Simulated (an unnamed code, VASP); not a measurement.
**HRh in VASP and in the unnamed code**

```
Rh H
1.0
     0.00000    2.05195    2.05195
     2.05195    0.00000    2.05195
     2.05195    2.05195    0.00000
Rh H
1 1
Direct
  0.00000 0.00000 0.00000
  0.50000 0.50000 0.50000
```

Change from the starting cell: volume scaled by 1.06.

Alike in both runs: task single point; functional PBE; k mesh 11 × 11 × 11; occupations fermi-dirac, width 0.05 eV; no spin polarisation.

|  | VASP | unnamed code |
| --- | --- | --- |
| version | VASP 6.6.1 | unnamed code |
| potentials or method | VASP PAW PBE potentials, release 64 (Rh_pv, H) | unnamed-code PAW |
| plane-wave cutoff (eV) | 520 | 420 |
| valence electrons in the cell | 16 | 18 |

The unnamed code gave:

- gap on the k mesh at the Fermi level (eV): none
- pressure (GPa): -9.8

Task: Estimate VASP's values.

Result: gap on the k mesh at the Fermi level (eV): none; pressure (GPa): -9.9.

A gap of «none» marks a metal or a gap that the smearing closes. The two sets of potentials don't hold the same shells in valence.

Run times:

|  | VASP | unnamed code |
| --- | --- | --- |
| wall time | not given | 0.54 s |
| run on | 1 core | 2 threads |
| processor | AMD EPYC 9R45 (Zen 5) | Arm Neoverse V1 |
| launch command | `mpirun -np 1 vasp_std > vasp.out` | `dft run input.yaml --threads 2 --pin off --max-ram 5120MiB --backend cpu --events-out ev --progress --plain --runs-dir out` |

Each time is that of a single run on a shared host, so it is rough. A run may also have computed things that aren't shown. The unnamed code was a development build. These times show the scale of the cost.
